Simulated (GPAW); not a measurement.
SiC (Moissanite 3C):

```xyz
2
Lattice="0.0000 2.1790 2.1790 2.1790 0.0000 2.1790 2.1790 2.1790 0.0000" Properties=species:S:1:pos:R:3 pbc="T T T"
Si    0.0000    0.0000    0.0000
C     3.2685    3.2685    3.2685
```

```yaml
Program: GPAW 26.7.0
Task: relaxation of cell and atoms
Functional: revPBE
Potentials_or_basis: the program's PAW data sets (release 1.2.1) made for this functional
Cutoff: 800 eV
Basis: pw
k_mesh: 10 × 10 × 10
Occupations: fermi-dirac, width 0.05 eV
Spin: no spin polarisation
```

At the start: pressure 7.0 GPa; volume 10.35 Å³/atom.

Where does the relaxation end?

Over 3 steps the energy falls by 7.5 meV/atom and the volume is 10.67 Å³/atom (+3.1 %); space group F-43m (No. 216, to 0.05 Å).

The path:
| step | energy change (eV) | largest force (eV/Å) | pressure (GPa) | volume (Å³) |
| --- | --- | --- | --- | --- |
| 1 | 0.0000 | 0.0000 | 6.99 | 20.69 |
| 2 | -0.0077 | 0.0000 | 4.76 | 20.89 |
| 3 | -0.0151 | 0.0000 | 0.14 | 21.34 |

Final structure:
```
Si C
1.0
     0.00000    2.20163    2.20163
     2.20163    0.00000    2.20163
     2.20163    2.20163    0.00000
Si C
1 1
Direct
  0.00000 0.00000 0.00000
  0.75000 0.75000 0.75000
```

Caveat: the real-space grid changes only in steps as the cell moves.

The revPBE cell relaxation behind this (2 atoms in its input) took 29 s on one thread of Arm Neoverse V2. The host was shared with other jobs, which can slow a run.
